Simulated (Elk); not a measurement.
An Elk run on DySb with settings drawn from a wide range, so not all are converged; totals and levels move with the basis, and no second program has checked them. Level of theory: Elk 11.2.3 with local patches, DFT, AM05, all-electron APW+lo, Dirac cores, scalar-relativistic bands. Elk's input is in atomic units.

Command: `OMP_NUM_THREADS=1 elk` The run took 0.02 s on 1 thread of Arm Neoverse N1, with other jobs on the host, peak memory 0.03 GiB.

```
tasks
  0
  110
  115
  15
  21

xctype
  30

rgkmax
  7

gmaxvr
  16

lmaxapw
  9

lmaxo
  8

lmaxi
  4

nrmtscf
  1.5

nempty
  8

epspot
  1e-06

epsengy
  1e-05

maxscl
  100

swidth
  0.008

stype
  3

lradstp
  2

mixtype
  3

hmaxvr
  6

reducebf
  0.5

spinpol
  .true.

tforce
  .true.

sppath
  './'

avec
  0.00000000000 5.81374242241 5.81374242241
  5.81374242241 0.00000000000 5.81374242241
  5.81374242241 5.81374242241 0.00000000000

atoms
  2
  'Dy.in'
  1
  0.000000000000 0.000000000000 0.000000000000   0.000 0.000 -0.200
  'Sb.in'
  1
  0.500000000000 0.500000000000 0.500000000000   0.000 0.000 0.000

ngridk
  5 5 5

plot1d
  8 30
  0.0000000000 0.0000000000 0.0000000000
  0.5000000000 0.0000000000 0.5000000000
  0.6250000000 0.2500000000 0.6250000000
  0.3750000000 0.3750000000 0.7500000000
  0.0000000000 0.0000000000 0.0000000000
  0.5000000000 0.5000000000 0.5000000000
  0.5000000000 0.2500000000 0.7500000000
  0.5000000000 0.0000000000 0.5000000000
```

Muffin-tin radii in the species files: Dy 2.64, Sb 2.45 bohr.

The cell comes from COD entry 9008625, which wasn't checked; take it as a given geometry.

Question: What does the run give?

Answer: It refused before any iteration.
```
Error(init0): requested spin-polarised run with spin-unpolarised
 exchange-correlation functional
```
